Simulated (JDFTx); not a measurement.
## HfH2 under changes of volume

One of the cells (8.792 Å³/atom); the others are scaled copies at fixed shape and fractional positions:

```
Hf H
1.0
    -1.73900    1.73900    2.18050
     1.73900   -1.73900    2.18050
     1.73900    1.73900   -2.18050
Hf H
1 2
Cartesian
  0.0000 0.0000 0.0000
  1.7390 0.0000 1.0902
  0.0000 1.7390 1.0902
```

| Quantity | Value |
| --- | --- |
| Program | JDFTx 1.7.0 (patched build) |
| Functional | PBE |
| Potentials or basis | PseudoDojo-SR-PBE-0.5-standard |
| Cutoff | 980 eV |
| Density cutoff | 7837 eV |
| k mesh | 11 × 11 × 11 |
| Occupations | fermi-dirac, width 0.05 eV |
| Spin | no spin polarisation |

```tsv
volume (Å³/atom)	energy over the lowest point (meV/atom)	pressure (GPa)
8.265	?	?
8.440	5.38	5.7
8.616	0.93	2.4
8.792	0.00	-0.7
8.968	2.26	-3.4
9.144	7.40	-5.9
9.320	15.16	-8.2
```

Problem. What does the run at 8.265 Å³/atom give?

Solution. Energy over the lowest point 13.72 meV/atom; pressure 9.5 GPa.

Worked out: A Birch-Murnaghan fit of order 3 (a polynomial in V^(-2/3)) to the other rows has its minimum at 8.75 Å³/atom with B0 = V·E''(V) = 147 GPa and B' = 3.9 at fixed shape and positions, which overstates the stiffness. It gives 13.66 meV/atom at 8.265 Å³/atom, against the run's 13.72, and -dE/dV = 9.5 GPa, against 9.5.

Energies are extrapolated to zero smearing.

Run times: 7 timed runs behind this (PBE equation of state; inputs of 3 atoms) took 1.9 to 2.1 min of wall time each (median 2 min), on one thread of Arm Neoverse V1. Launch command: `jdftx -c 1 -i HfH2.in -o HfH2.out`. The hosts were shared with other jobs.
